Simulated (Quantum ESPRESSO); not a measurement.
Set up this calculation in Quantum ESPRESSO 7.5, as an ASE script.

- Task: single point
- Functional: PBEsol
- Potentials or basis: GBRV 1.5 PBEsol
- Cutoff: 762 eV
- Density cutoff: 6095 eV
- k mesh: 8 × 8 × 4
- Occupations: fermi-dirac, width 0.05 eV
- Spin: collinear spin, ferromagnetic start
- Starting moments: [0.0, 0.0, 3.0] μB
- Mixing beta: 0.3
- Most SCF iterations: 120
- SCF threshold: 6e-10 Ry

The structure of FeI2 lies in FeI2.cif:

```cif
data_FeI2
_cell_length_a 4.04000000
_cell_length_b 4.04000000
_cell_length_c 6.75000000
_cell_angle_alpha 90.00000000
_cell_angle_beta 90.00000000
_cell_angle_gamma 120.00000000
_space_group_name_H-M_alt 'P-3m1'
_space_group_name_Hall '-P 3 2"'
_space_group_IT_number 164
loop_
_space_group_symop_operation_xyz
'x,y,z'
'-x,-y,-z'
'-y,x-y,z'
'y,-x+y,-z'
'-x+y,-x,z'
'x-y,x,-z'
'y,x,-z'
'-y,-x,z'
'x-y,-y,-z'
'-x+y,y,z'
'-x,-x+y,-z'
'x,x-y,z'
loop_
_atom_site_label
_atom_site_type_symbol
_atom_site_symmetry_multiplicity
_atom_site_Wyckoff_symbol
_atom_site_fract_x
_atom_site_fract_y
_atom_site_fract_z
_atom_site_occupancy
I1 I 2 d 0.6666666667 0.3333333333 0.7500000000 1
Fe1 Fe 1 a 0.0000000000 0.0000000000 0.0000000000 1
```

The input as run:

run.py

```python
import numpy as np
from ase.calculators.espresso import Espresso, EspressoProfile
import spglib
from ase import Atoms
from ase.io import read

atoms = read('FeI2.cif')
cell, pos, num = spglib.standardize_cell((atoms.cell[:], atoms.get_scaled_positions(), atoms.numbers), to_primitive=True, symprec=1e-4)
atoms = Atoms(numbers=num, cell=cell, scaled_positions=pos, pbc=True)
start = {'I': 0.0, 'Fe': 3.0}
atoms.set_initial_magnetic_moments([start[e] for e in atoms.get_chemical_symbols()])

input_data = {
    'control': {'calculation': 'scf', 'prefix': 'pwscf', 'outdir': './tmp', 'tprnfor': True, 'tstress': True, 'disk_io': 'nowf'},
    'system': {'ecutwfc': 56.0, 'ecutrho': 448.0, 'nbnd': 25, 'occupations': 'smearing', 'smearing': 'fd', 'degauss': 0.00367493, 'nspin': 2},
    'electrons': {'conv_thr': 6e-10, 'electron_maxstep': 120, 'mixing_beta': 0.3},
}
pseudopotentials = {'I': 'i_pbesol_v1.uspp.F.UPF', 'Fe': 'fe_pbesol_v1.5.uspp.F.UPF'}
profile = EspressoProfile(command='mpirun -n 2 pw.x -nk 2', pseudo_dir='pseudo')
dft = Espresso(profile=profile, input_data=input_data, pseudopotentials=pseudopotentials, kpts=(8, 8, 4), koffset=(0, 0, 0))
atoms.calc = dft

print(f'energy {atoms.get_potential_energy():.8f} eV')
print('forces (eV/A)')
print(np.round(atoms.get_forces(), 6))
print('stress (eV/A^3, Voigt)')
print(np.round(atoms.get_stress(), 8))
print(f'Fermi level {dft.get_fermi_level():.4f} eV')
```

Potentials or basis: GBRV 1.5 PBEsol.

Launch:

```console
$ OMP_NUM_THREADS=1 python run.py
```

It gave:

```json
{
 "Pressure": "-3.7 GPa",
 "Largest force": "0.754 eV/Å",
 "Band gap on the k mesh": "none (metal or under the smearing width)",
 "Net moment": "4.00 μB per cell",
 "Absolute moment": "4.02 μB per cell",
 "Site moments": "I +0.16; Fe +3.48 μB",
 "Valence electrons inside the program's atomic spheres": "I 4.52; Fe 14.68"
}
```

Caveat: the cell's inner coordinates are idealised or old, which leaves forces on the atoms; this functional lacks dispersion, which binds the layers, so the pressure and a relaxed spacing across them are unreliable; semilocal functionals often make such compounds metallic where correlation or magnetic order opens a gap, which also shifts bond lengths.

Wall time 110 s on 2 MPI ranks on Arm Neoverse V2 (shared host), peak memory 0.68 GiB a rank.
